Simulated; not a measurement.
# TaS2: stress in a strained cell

Aim: deform TaS2 (zz strain of +3 %) and compute stress, forces and field gradients with LAPW, PAW and all-electron datasets made for the crystal.

Program: an electronic-structure code. Level of theory: DFT LDA, scalar-relativistic. These are calculated values, not measurements.

## (1) Starting point

Symmetry: R3m, No. 160, trigonal system. Conventional cell: a = 3.338 Å, b = 3.338 Å, c = 18.985 Å, α = 90.00°, β = 90.00°, γ = 120.00°. Ta (site symmetry 3m) has 6 S at 2.47 Å as nearest neighbours. S (site symmetry 3m) is surrounded by 3 Ta at 2.47 Å.

As a file:

```cif
data_structure
_symmetry_space_group_name_H-M 'R3m:H'
_symmetry_Int_Tables_number 160
_cell_length_a 3.3376
_cell_length_b 3.3376
_cell_length_c 18.9852
_cell_angle_alpha 90.000
_cell_angle_beta 90.000
_cell_angle_gamma 120.000
_cell_volume 183.16
loop_
_atom_site_label
_atom_site_type_symbol
_atom_site_symmetry_multiplicity
_atom_site_Wyckoff_symbol
_atom_site_fract_x
_atom_site_fract_y
_atom_site_fract_z
_atom_site_occupancy
Ta1 Ta 3 a 0.66667 0.33333 0.16658 1
S1 S 3 a 0.33333 0.66667 0.08486 1
S2 S 3 a 0.33333 0.66667 0.24822 1
```

The file gives the conventional cell by its symmetry; the runs use the cell typed in the input.

Atoms are numbered in the order of the input: Ta1, S2, S3.

## (2) The deformed structure

Space group R3m before, R3m after.

## (3) LAPW, all electrons

File input.yaml:

```yaml
crystal:
  lattice:
    - [1.6688130158, 0.9634896439, 6.5182659905]
    - [-1.6688130158, 0.9634896439, 6.5182659905]
    - [0.0, -1.9269792878, 6.5182659905]
  atoms:
    - { symbol: Ta, position: [0.16674899, 0.16674899, 0.16674899] }
    - { symbol: S, position: [0.58180508, 0.58180508, 0.58180508] }
    - { symbol: S, position: [0.41844593, 0.41844593, 0.41844593] }
kpoints:
  mp_grid: { grid: [13, 13, 13] }
  band_path:
    path:
      - [0.0, 0.0, 0.0]
      - [-0.5, -0.5, -0.5]
      - [-0.5, -0.1812326123, -0.8187673877]
      - [-0.1812326123, 0.1812326123, -0.5]
      - [0.0, 0.0, -0.5]
      - [0.0, 0.0, 0.0]
      - [0.0, 0.3406163062, -0.3406163062]
      - [-0.3406163062, 0.0, -0.6593836938]
      - [-0.5, 0.0, -0.5]
    npoints: 5
scf:
  occupations: { method: fermi_dirac, width: 0.03 }
hamiltonian:
  xc: lda
  pseudopotentials: { kind: all_electron, lapw: { basis_error: 0.001 } }
output:
  forces: true
  stress: true
  eigenvalues: true
```

On the command line:

```sh
$ dft run input.yaml --threads 1 --pin off --max-ram 6144MiB --backend cpu --events-out ev --progress --plain --runs-dir out
```

Log, shortened:

```text
LAPW: plane waves up to 8.279 Å⁻¹, error target 1.0e-3 eV per atom; small_component_spin mean_spin; S in spheres of 1.071 Å, 14 of its electrons in bands, Dirac shells []; Ta in spheres of 1.431 Å, 37 of its electrons in bands, Dirac shells []
[...]
Pseudopotentials: kind: all_electron
Pseudopotential: Ta, LAPW, valence charge 37, Koelling and Harmon's equation, gaussian nucleus
Pseudopotential: S, LAPW, valence charge 14, Koelling and Harmon's equation, gaussian nucleus
Functional definition: SPW92
[...]
Crystal: 3 atoms, lattice volume = 62.884 Å³
Basis set: ecut = 261.16626298288605 eV, 611 PW (Γ), FFT grids on a1−a3, a2−a3, a3, exchange–correlation at level 2
Bands: 39, of which v1, the nominal top of the filled ones, is band 33 counted from 1 (32 counted from 0)
Symmetry: 6 space group operations
Space group: R3m (ITA 160), of the structure as read, at distance tolerance 4.0e-5 Å
k-points: 231 of 2197 (time reversal used)
[...]
SCF iter   1: F=—  HF=-445983.912805 eV  |F-HF|=—  |Δ(HF+E_count)|=         —  Δρ=4.02e-2  dr2=1.33e0  ethr=2.05e-3  ⟨swp⟩=2.0  Hψ=59653  notcnv=0
[...]
the basis was enlarged: its passes take 297.5 KiB over the memory plan, 1 of 1 planned eigensolver slots
[...]
SCF iter   9: F=-445983.309569 eV  HF=-445983.309569 eV  |F-HF|=1.43e-8  |Δ(HF+E_count)|=   3.02e-8  Δρ=6.10e-6  dr2=1.82e-8  ethr=1.82e-10  ⟨swp⟩=2.8  Hψ=25920  notcnv=0
[...]
NSCF: frozen V_eff on 41 k-points
SCF converged after 9 iterations
Free energy (F): -445983.309569 eV
[...]
E sigma→0 (E₀):  -445983.305653 eV
Entropy (-TS):   -0.007832 eV (-2.611 meV/atom)
Fermi energy:    10.444566 eV
[...]
--- Forces (eV/Å), atoms counted from 1 ---
  atom   1  Ta    -0.00000000    -0.00000000     0.00324252
  atom   2  S     -0.00000000    -0.00000000    -1.05004154
  atom   3  S      0.00000000     0.00000000     1.04679746
[...]
--- Stress (GPa, compression-positive) ---
       -7.720166       0.000000      -0.000000
        0.000000      -7.720166       0.000000
       -0.000000       0.000000     -10.390360
  P = ⅓ Tr σ = -8.6102 GPa (-86.102 kbar)
--- Band table (eV; the first three rows and the last of 231) ---
[...]
```

Wall time 4.5 min (1 thread of Arm Neoverse V2, shared host); peak memory 0.96 GiB.

In short: pressure -8.61 GPa; no gap; largest force 1.050 eV/Å.

## (4) Frozen-core PAW

File input.yaml:

```yaml
crystal:
  lattice:
    - [1.6688130158, 0.9634896439, 6.5182659905]
    - [-1.6688130158, 0.9634896439, 6.5182659905]
    - [0.0, -1.9269792878, 6.5182659905]
  atoms:
    - { symbol: Ta, position: [0.16674899, 0.16674899, 0.16674899] }
    - { symbol: S, position: [0.58180508, 0.58180508, 0.58180508] }
    - { symbol: S, position: [0.41844593, 0.41844593, 0.41844593] }
kpoints:
  mp_grid: { grid: [13, 13, 13] }
scf:
  occupations: { method: fermi_dirac, width: 0.03 }
hamiltonian:
  xc: lda
  pseudopotentials: { kind: paw }
output:
  forces: true
  stress: true
  eigenvalues: true
  efg: { contact_densities: true }
```

On the command line:

```sh
$ dft run input.yaml --threads 1 --pin off --max-ram 6144MiB --backend cpu --events-out ev --progress --plain --runs-dir out
```

Log, shortened:

```text
[...]
Ta: output.efg is read without spin–orbit coupling, which moves field gradients at and beside such atoms by some per cent and up to a factor of two; PAW files take it under magnetization.noncollinear and magnetization.spin_orbit
[...]
Pseudopotentials: kind: paw
Pseudopotential: Ta, paw, valence charge 13, recommended cutoff 420 eV (normal)
Pseudopotential: S, paw, valence charge 6, recommended cutoff 420 eV (normal)
Functional definition: SPW92
[...]
Crystal: 3 atoms, lattice volume = 62.884 Å³
Basis set: ecut = 420 eV, 1245 PW (Γ), FFT grids on a1−a3, a2−a3, a3
Bands: 17, of which v1, the nominal top of the filled ones, is band 13 counted from 1 (12 counted from 0)
Symmetry: 6 space group operations
Space group: R3m (ITA 160), of the structure as read, at distance tolerance 4.0e-5 Å
k-points: 231 of 2197 (time reversal used)
[...]
--- Stress (GPa, compression-positive) ---
       -7.772723       0.000000      -0.000000
        0.000000      -7.772723       0.000000
       -0.000000       0.000000     -10.422221
  P = ⅓ Tr σ = -8.6559 GPa (-86.559 kbar)
--- PAW observables at the nuclei: V_zz in 10²¹ V/m², potentials from the cell's mean, atoms counted from 1 ---
  atom   1  Ta V_zz =   -16.016003   η = 0.0000   by run symmetry: allowed
            electrostatic potential = -14486.608722 V   contact ρ = 8123656.635262 e/Å³
  atom   2  S  V_zz =    -3.245268   η = 0.0000   by run symmetry: allowed
            electrostatic potential = -1636.169948 V   contact ρ = 19606.621306 e/Å³
  atom   3  S  V_zz =    -3.294819   η = 0.0000   by run symmetry: allowed
            electrostatic potential = -1636.167785 V   contact ρ = 19606.606341 e/Å³
--- Band table (eV; the first three rows and the last of 231) ---
  k-point 0: bands = ["-59.8308", "-26.3208", "-26.2097", "-26.2097", "-5.7162", "-4.0920", "2.2951", "5.9263", "5.9263", "6.9895", "6.9895", "7.4735", "8.6712", "11.3312", "11.3312", "11.4199", "11.4199"]
[...]
```

Wall time 24 s (1 thread of Arm Neoverse V2, shared host); peak memory 0.56 GiB.

Read from it: pressure -8.66 GPa; no gap; largest force 1.053 eV/Å; Vzz Ta1 -16.02 (η = 0.00), S2 -3.25 (η = 0.00), S3 -3.29 (η = 0.00) (10²¹ V/m²).

## (5) Datasets made for this crystal

Edit input.yaml of step 4 so:

```diff
@@ -15,3 +15,3 @@
   xc: lda
-  pseudopotentials: { kind: paw }
+  pseudopotentials: { kind: all_electron, datasets: crystal }
 output:
```

On the command line:

```sh
$ dft run input.yaml --threads 1 --pin off --max-ram 6144MiB --backend cpu --events-out ev --progress --plain --runs-dir out
```

Log, shortened:

```text
[...]
band count auto-derived: 26 (N_el = 39.0; filled up to band 20; 24 by the electrons, moments and atoms)
Ta: output.efg is read without spin–orbit coupling, which moves field gradients at and beside such atoms by some per cent and up to a factor of two; PAW files take it under magnetization.noncollinear and magnetization.spin_orbit
[...]
Pseudopotentials: kind: all_electron
Pseudopotential: Ta, paw, valence charge 27, recommended cutoff 400 eV (normal), Koelling and Harmon's equation, gaussian nucleus
Pseudopotential: S, paw, valence charge 6, recommended cutoff 400 eV (normal), Koelling and Harmon's equation, gaussian nucleus
Functional definition: SPW92
[...]
Crystal: 3 atoms, lattice volume = 62.884 Å³
Basis set: ecut = 400 eV, 1173 PW (Γ), FFT grids on a1−a3, a2−a3, a3
Bands: 26, of which v1, the nominal top of the filled ones, is band 20 counted from 1 (19 counted from 0)
[...]
  atom   2  S     -0.00000000    -0.00000000    -1.04998092
  atom   3  S      0.00000000     0.00000000     1.04660349
[...]
--- Stress (GPa, compression-positive) ---
       -7.724283       0.000000      -0.000000
        0.000000      -7.724283       0.000000
       -0.000000       0.000000     -10.392982
  P = ⅓ Tr σ = -8.6138 GPa (-86.138 kbar)
--- PAW observables at the nuclei: V_zz in 10²¹ V/m², potentials from the cell's mean, atoms counted from 1 ---
  atom   1  Ta V_zz =   -15.502877   η = 0.0000   by run symmetry: allowed
            electrostatic potential = -14480.738282 V   contact ρ = 8119525.376483 e/Å³
  atom   2  S  V_zz =    -3.245692   η = 0.0000   by run symmetry: allowed
            electrostatic potential = -1632.922238 V   contact ρ = 19624.392433 e/Å³
  atom   3  S  V_zz =    -3.296907   η = 0.0000   by run symmetry: allowed
            electrostatic potential = -1632.919530 V   contact ρ = 19624.377281 e/Å³
--- Band table (eV; the first three rows and the last of 231) ---
[... band rows left out ...]
[...]
```

It took 2.7 min on 1 thread of Arm Neoverse V2, shared host; peak memory 2.1 GiB.

This run gives: pressure -8.61 GPa; no gap; largest force 1.050 eV/Å; Vzz Ta1 -15.50 (η = 0.00), S2 -3.25 (η = 0.00), S3 -3.30 (η = 0.00) (10²¹ V/m²).

## (6) Side by side

Stress (GPa, compression positive):

```
          method     xx     yy      zz    yz    xz    xy
            LAPW  -7.72  -7.72  -10.39  0.00  0.00  0.00
             PAW  -7.77  -7.77  -10.42  0.00  0.00  0.00
crystal datasets  -7.72  -7.72  -10.39  0.00  0.00  0.00
```

Forces (eV/Å):

```
atom  LAPW x  LAPW y  LAPW z  PAW x  PAW y   PAW z  crystal datasets x  crystal datasets y  crystal datasets z
 Ta1   0.000   0.000   0.003  0.000  0.000   0.003               0.000               0.000               0.003
  S2   0.000   0.000  -1.050  0.000  0.000  -1.053               0.000               0.000              -1.050
  S3   0.000   0.000   1.047  0.000  0.000   1.050               0.000               0.000               1.047
```

| method | pressure (GPa) | largest force (eV/Å) | Vzz Ta1 (10²¹ V/m²) | Vzz S2 (10²¹ V/m²) | Vzz S3 (10²¹ V/m²) | SCF cycles, all passes |
| --- | --- | --- | --- | --- | --- | --- |
| LAPW | -8.61 | 1.050 | – | – | – | 9 |
| PAW | -8.66 | 1.053 | -16.02 | -3.25 | -3.29 | 7 |
| crystal datasets | -8.61 | 1.050 | -15.50 | -3.25 | -3.30 | 9 |

## (7) Summary of results

```
                                 quantity                                              value
                                 pressure  LAPW -8.61, PAW -8.66, crystal datasets -8.61 GPa
largest shear or deviatoric stress (LAPW)                                           1.78 GPa
```

What this shows: The largest part of the stress beyond the pressure is 1.78 GPa in size, in the zz component; the atoms are carried along and not relaxed. No run of the undeformed cell stands beside it, so the pressure holds what the given cell had before the change. PAW: stress within 0.05 GPa of LAPW, forces within 3 meV/Å. Crystal datasets: stress within 0.01 GPa of LAPW, forces within 1 meV/Å. Spin-orbit coupling is left out, though the cell holds Ta; in elements this heavy it can shift bands and gaps by tenths of an eV. TaS2 has an odd count of electrons, so a run without spin can force a false metal and spoil its energy.
